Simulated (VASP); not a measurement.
# MgTe, response to an epitaxial strain: which settings are enough?

MgTe, F-43m (no. 216), 8 atoms in the cell. PBE with D3(BJ), relaxations at fixed in-plane lattice; PAW potentials Te, Mg (PBE set). VASP 6.6.1.

Wanted: D ln c / d ln a, c relaxed at each in-plane lattice within 0.03 d ln c / d ln a; biaxial modulus within 3 %.

The series start from Cutoff ENCUT (eV): 300; k mesh: 4 × 4 × 4; Largest in-plane strain: 0.02; EDIFFG: -0.002. Each series keeps the choices made before it, and each single choice may use up half of a tolerance. Times cover all steps of a run.

## Cutoff ENCUT (eV)

| Cutoff ENCUT (eV) | D ln c / d ln a, c relaxed at each in-plane lattice (d ln c / d ln a) | Biaxial modulus (GPa) | Time (s) |
|---|---|---|---|
| 200 | -1.433 | 32.53 | 302 |
| 250 | -1.430 | 32.69 | 384 |
| 300 | -1.432 | 32.61 | 434 |
| 350 (reference) | -1.432 | 32.65 | 567 |

Chosen: 200, the loosest value from which every tighter one stays within half of the tolerance.

## k mesh

| k mesh | D ln c / d ln a, c relaxed at each in-plane lattice (d ln c / d ln a) | Biaxial modulus (GPa) | Time (s) |
|---|---|---|---|
| 2 × 2 × 2 | -1.392 | 34.8 | 201 |
| 3 × 3 × 3 | -1.429 | 32.78 | 209 |
| 4 × 4 × 4 | -1.433 | 32.53 | 302 |
| 5 × 5 × 5 (reference) | -1.434 | 32.49 | 256 |

Chosen: 3 × 3 × 3.

## Largest in-plane strain

| Largest in-plane strain | D ln c / d ln a, c relaxed at each in-plane lattice (d ln c / d ln a) | Biaxial modulus (GPa) |
|---|---|---|
| 0.03 | -1.439 | 32.81 |
| 0.02 | -1.429 | 32.78 |
| 0.01 | -1.420 | 32.85 |
| 0.005 (reference) | -1.419 | 32.83 |

Chosen: 0.02.

## EDIFFG

| EDIFFG | D ln c / d ln a, c relaxed at each in-plane lattice (d ln c / d ln a) | Biaxial modulus (GPa) | Time (s) |
|---|---|---|---|
| -0.05 | -1.410 | 33.14 | 112 |
| -0.02 | -1.425 | 32.9 | 116 |
| -0.01 | -1.424 | 32.94 | 162 |
| -0.005 | -1.424 | 32.94 | 128 |
| -0.002 | -1.429 | 32.78 | 209 |
| -0.0005 (reference) | -1.439 | 32.46 | 155 |

Chosen: -0.02.

## All choices together

| Input | D ln c / d ln a, c relaxed at each in-plane lattice (d ln c / d ln a) | Biaxial modulus (GPa) | Time (s) |
|---|---|---|---|
| only the atoms relax, so c stays (naive) | 0.000 | 80.39 | 222 |
| chosen settings | -1.425 | 32.9 | 116 |
| reference settings throughout | -1.427 | 32.55 | 352 |

The tolerance is met.

## The input

INCAR.step1:
```
SYSTEM = MgTe
  PREC = Accurate
  ENCUT = 200
  EDIFF = 1E-8
  ISMEAR = 0
  SIGMA = 0.05
  LREAL = .FALSE.
  LASPH = .TRUE.
  NELM = 100
  ALGO = Normal
  LWAVE = .FALSE.
  LCHARG = .FALSE.
  GGA = PE
  IVDW = 12
  IBRION = 2
  NSW = 60
  ISIF = 3
  EDIFFG = -0.002
  POTIM = 0.5
  KPAR = 2
```

INCAR.step2, as INCAR.step1 but for:
```
- EDIFFG = -0.002
+ EDIFFG = -0.02
+ LATTICE_CONSTRAINTS = .FALSE. .FALSE. .TRUE.
```

KPOINTS:
```
Automatic mesh
0
Gamma
  3 3 3
  0 0 0
```

POSCAR.step1:
```
MgTe
1.0
    6.4639976500      0.0000000000      0.0000000000
    0.0000000000      6.4639976500      0.0000000000
    0.0000000000      0.0000000000      6.4639976500
Te Mg
4 4
Direct
    0.2500000000      0.2500000000      0.7500000000
    0.2500000000      0.7500000000      0.2500000000
    0.7500000000      0.2500000000      0.2500000000
    0.7500000000      0.7500000000      0.7500000000
    0.0000000000      0.0000000000      0.0000000000
    0.0000000000      0.5000000000      0.5000000000
    0.5000000000      0.0000000000      0.5000000000
    0.5000000000      0.5000000000      0.0000000000
```

POSCAR.step2:
```
MgTe
1.0
    6.4084673112      0.0000000000      0.0000000000
    0.0000000000      6.4084673112      0.0000000000
    0.0000000000      0.0000000000      6.4084673112
Te Mg
4 4
Direct
    0.2500000000      0.2500000000      0.7500000000
    0.2500000000      0.7500000000      0.2500000000
    0.7500000000      0.2500000000      0.2500000000
    0.7500000000      0.7500000000      0.7500000000
    0.0000000000      0.0000000000      0.0000000000
    0.0000000000      0.5000000000      0.5000000000
    0.5000000000      0.0000000000      0.5000000000
    0.5000000000      0.5000000000      0.0000000000
```

POSCAR.step4:
```
MgTe
1.0
    6.2802979650      0.0000000000      0.0000000000
    0.0000000000      6.2802979650      0.0000000000
    0.0000000000      0.0000000000      6.4084673112
Te Mg
4 4
Direct
    0.2500000000      0.2500000000      0.7500000000
    0.2500000000      0.7500000000      0.2500000000
    0.7500000000      0.2500000000      0.2500000000
    0.7500000000      0.7500000000      0.7500000000
    0.0000000000      0.0000000000      0.0000000000
    0.0000000000      0.5000000000      0.5000000000
    0.5000000000      0.0000000000      0.5000000000
    0.5000000000      0.5000000000      0.0000000000
```

POSCAR.step6:
```
MgTe
1.0
    6.3443826381      0.0000000000      0.0000000000
    0.0000000000      6.3443826381      0.0000000000
    0.0000000000      0.0000000000      6.4084673112
Te Mg
4 4
Direct
    0.2500000000      0.2500000000      0.7500000000
    0.2500000000      0.7500000000      0.2500000000
    0.7500000000      0.2500000000      0.2500000000
    0.7500000000      0.7500000000      0.7500000000
    0.0000000000      0.0000000000      0.0000000000
    0.0000000000      0.5000000000      0.5000000000
    0.5000000000      0.0000000000      0.5000000000
    0.5000000000      0.5000000000      0.0000000000
```

POSCAR.step8:
```
MgTe
1.0
    6.4725519843      0.0000000000      0.0000000000
    0.0000000000      6.4725519843      0.0000000000
    0.0000000000      0.0000000000      6.4084673112
Te Mg
4 4
Direct
    0.2500000000      0.2500000000      0.7500000000
    0.2500000000      0.7500000000      0.2500000000
    0.7500000000      0.2500000000      0.2500000000
    0.7500000000      0.7500000000      0.7500000000
    0.0000000000      0.0000000000      0.0000000000
    0.0000000000      0.5000000000      0.5000000000
    0.5000000000      0.0000000000      0.5000000000
    0.5000000000      0.5000000000      0.0000000000
```

POSCAR.step10:
```
MgTe
1.0
    6.5366366574      0.0000000000      0.0000000000
    0.0000000000      6.5366366574      0.0000000000
    0.0000000000      0.0000000000      6.4084673112
Te Mg
4 4
Direct
    0.2500000000      0.2500000000      0.7500000000
    0.2500000000      0.7500000000      0.2500000000
    0.7500000000      0.2500000000      0.2500000000
    0.7500000000      0.7500000000      0.7500000000
    0.0000000000      0.0000000000      0.0000000000
    0.0000000000      0.5000000000      0.5000000000
    0.5000000000      0.0000000000      0.5000000000
    0.5000000000      0.5000000000      0.0000000000
```

Commands (each step's output is kept before the next begins):
```
cat potpaw_PBE.64/Te/POTCAR potpaw_PBE.64/Mg/POTCAR > POTCAR
cp INCAR.step1 INCAR
cp POSCAR.step1 POSCAR
mpirun -np 4 vasp_std > vasp.out
# POSCAR: the relaxed cell with a and b scaled by 1
cp INCAR.step2 INCAR
cp POSCAR.step2 POSCAR
mpirun -np 4 vasp_std > vasp.out
cp CONTCAR POSCAR
mpirun -np 4 vasp_std > vasp.out
# POSCAR: the relaxed cell with a and b scaled by 0.98
cp POSCAR.step4 POSCAR
mpirun -np 4 vasp_std > vasp.out
cp CONTCAR POSCAR
mpirun -np 4 vasp_std > vasp.out
# POSCAR: the relaxed cell with a and b scaled by 0.99
cp POSCAR.step6 POSCAR
mpirun -np 4 vasp_std > vasp.out
cp CONTCAR POSCAR
mpirun -np 4 vasp_std > vasp.out
# POSCAR: the relaxed cell with a and b scaled by 1.01
cp POSCAR.step8 POSCAR
mpirun -np 4 vasp_std > vasp.out
cp CONTCAR POSCAR
mpirun -np 4 vasp_std > vasp.out
# POSCAR: the relaxed cell with a and b scaled by 1.02
cp POSCAR.step10 POSCAR
mpirun -np 4 vasp_std > vasp.out
cp CONTCAR POSCAR
mpirun -np 4 vasp_std > vasp.out
```

The chosen input took VASP 6.6.1 116 s on 4 cores (Intel Xeon Platinum 8488C (Sapphire Rapids)), a shared host.

## An input that fails: the whole cell relaxes, so the strain is gone

It runs to its end, but against the unchanged starting input it is off by 1.427 d ln c / d ln a in the D ln c / d ln a, c relaxed at each in-plane lattice, 100 % in the biaxial modulus.

Changes against the starting input:
```
(steps 2 and 3 and 4 and 5 and 6 and 7 and 8 and 9 and 10 and 11)
- LATTICE_CONSTRAINTS = .FALSE. .FALSE. .TRUE.
```
